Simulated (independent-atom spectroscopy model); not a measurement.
## Ca₂SnO₄: calculated X-ray and electron spectroscopy data

Density 4.788 g/cm³ (from a cell in the Crystallography Open Database); formula mass 263 g/mol; mass fractions Ca 30.5 %, Sn 45.2 %, O 24.3 %.

**X-ray optical constants.** Computed refractive index n = 1 − δ + iβ (Henke tables, independent atoms, no near-edge structure). The attenuation length counts photoabsorption alone, and no critical angle is given where β exceeds 0.3 δ.

```csv
hν (eV),δ,β,attenuation length (μm),critical angle (°)
57.8,9.723e-02,8.383e-02,0.0204,–
183.3,1.432e-02,2.893e-03,0.186,9.70
644,1.522e-03,1.031e-03,0.149,–
2984.3,9.661e-05,6.638e-06,4.98,0.796
6403.8,2.251e-05,2.243e-06,6.87,0.384
6930.3,1.930e-05,1.680e-06,8.47,0.356
9251.7,1.088e-05,5.744e-07,18.6,0.267
17479.3,3.017e-06,5.128e-08,110,0.141
25500,1.403e-06,1.207e-08,321,0.0960
```

The total electron density is 1.34 per Å³.

**Photoelectron survey.** Simulated without chemical shifts from Dirac-Slater cross sections, dipole angular factors and TPP-2M paths; analyser transmission is flat. The TPP-2M gap parameter is set to 0, which shortens the paths if the solid is an insulator. Listed are full shells bound by more than 14 eV, with kinetic energy above 150 eV and area above 1 % of the strongest (a doublet is listed only if both partners pass the cuts on binding and kinetic energy, and then whole if its stronger partner passes 1 %); Auger lines and the 2s levels of N, O and F are left out, and shallow levels are bands in real solids.

Conditions: photon energy 1486.7 eV, 90° between source and analyser.

```csv
binding energy (eV),assignment,relative intensity
23.9,Sn 4d5/2,14.8
24.9,Sn 4d3/2,10.3
25.4,Ca 3p,9.4
44.3,Ca 3s,7.4
83.6,Sn 4p,25.9
137.1,Sn 4s,7.9
346.2,Ca 2p3/2,51.4
349.7,Ca 2p1/2,26.3
438.4,Ca 2s,43.0
484.9,Sn 3d5/2,100.0
493.2,Sn 3d3/2,68.8
532.0,O 1s,89.1
714.6,Sn 3p3/2,57.2
756.5,Sn 3p1/2,26.7
884.7,Sn 3s,18.2
```

**Electron-excited X-ray lines.** Line intensities are computed for a thin foil, without absorption or detector efficiency. Only a fixed set of main lines is modelled (Kα, Kβ; from Sc Lℓ, Lη, Lα, Lβ1-4,6,15, Lγ1-3; from Gd Mα and Mβ, which are rough), and Siegbahn partners within 80 eV are merged at their weighted mean. Lines under 0.5 % are left out.

Conditions: 120 keV beam, spectrum up to 20 keV.

| energy (keV) | assignment | relative intensity |
| --- | --- | --- |
| 0.525 | O Kα1,2 | 100.0 |
| 3.045 | Sn Lℓ | 1.7 |
| 3.272 | Sn Lη | 0.55 |
| 3.443 | Sn Lα1,2 | 45.1 |
| 3.663 | Sn Lβ1 | 19.0 |
| 3.690 | Ca Kα1,2 | 93.0 |
| 3.734 | Sn Lβ3,4 | 7.9 |
| 3.905 | Sn Lβ2,15 | 5.3 |
| 4.013 | Ca Kβ1,3 | 11.7 |
| 4.132 | Sn Lγ1 | 2.3 |
| 4.376 | Sn Lγ2,3 | 1.6 |

**Electron mean free paths.** Calculated: TPP-2M for λ, Dirac partial waves of free atoms for elastic scattering, and the effective attenuation length L = λ(1 − 0.738 ω), ω being the single-scattering albedo. The TPP-2M gap parameter is set to 0, which shortens the paths if the solid is an insulator. Both formulas are extrapolated above 2 keV.

TPP-2M valence count per formula unit: 32; free-electron plasmon energy 22.0 eV.

| energy (eV) | inelastic λ (nm) | elastic (nm) | transport (nm) | albedo | attenuation length (nm) |
| --- | --- | --- | --- | --- | --- |
| 100 | 0.505 | 0.280 | 0.591 | 0.461 | 0.333 |
| 200 | 0.674 | 0.390 | 1.16 | 0.368 | 0.491 |
| 1400 | 2.57 | 1.22 | 11.6 | 0.181 | 2.23 |
| 5000 | 7.21 | 2.95 | 75.3 | 0.087 | 6.75 |
| 7470 | 10.1 | 4.00 | 142 | 0.066 | 9.61 |
| 8000 | 10.7 | 4.21 | 158 | 0.063 | 10.2 |
| 9460 | 12.3 | 4.77 | 206 | 0.057 | 11.8 |
| 10000 | 12.9 | 4.97 | 224 | 0.054 | 12.4 |
